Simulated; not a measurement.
All-electron card of CsO2

```
CELL_PARAMETERS angstrom
-2.23850 2.23850 3.67500
2.23850 -2.23850 3.67500
2.23850 2.23850 -3.67500
ATOMIC_POSITIONS crystal
Cs 0.00000 0.00000 0.00000
O 0.41890 0.41890 0.00000
O 0.58110 0.58110 0.00000
```

Atom numbers follow the list: Cs1, O2, O3.

The cell comes from COD entry 1537129, which wasn't checked; take it as a given geometry.

Spin–orbit coupling is left out, though it moves levels of the heavy atoms by tenths of an eV or more.

All numbers are computed: DFT, PBEsol, all-electron LAPW, scalar-relativistic; DFT, PBEsol, PAW with the program's default frozen-core files, scalar-relativistic.

For LAPW: a Γ-centred 8×8×8 k mesh, Fermi–Dirac smearing of 0.03 eV, basis error target 0.5 meV/atom, no spin polarisation. PAW takes a cutoff of 420 eV at this cell (files made with PBE, cores remade for this functional). The runs share mesh, smearing and spin set-up. Values come from LAPW unless marked.

```json
{
  "Pressure at this cell": "5.51 GPa",
  "Band gap": "none: with an odd electron count and no spin polarisation the bands can't all be full, a metal in this set-up (in compounds, spin order or a distortion in a larger cell can open a gap)",
  "Stress xx, yy, zz (compression positive)": "-1.73, -1.73, 19.99 GPa",
  "Largest force": "0.3432 Ry/bohr on O2",
  "Density of states at the Fermi level (0.2 eV bin)": "9.54 states/eV per cell",
  "Löwdin charges (with 0.24 e of the cell spilling out of the atomic basis, so their sizes and signs hang on that basis)": "Cs1 0.88, O2 -0.32 e",
  "Bader charges (from the PAW run)": "Cs1 +0.84, O2 -0.42 e",
  "Volume per atom": "165.7 bohr³"
}
```

Time and hardware: of two timed runs behind this (inputs of 3 atoms), the shorter took 25 s of wall time and the longer 9.6 min, on one thread of Arm Neoverse V2. Launch command: `dft run input.yaml --threads 1 --pin off --max-ram 4096MiB --backend cpu --events-out ev --progress --plain --runs-dir out`. The hosts were shared, so the times are rough. The program was a development build.
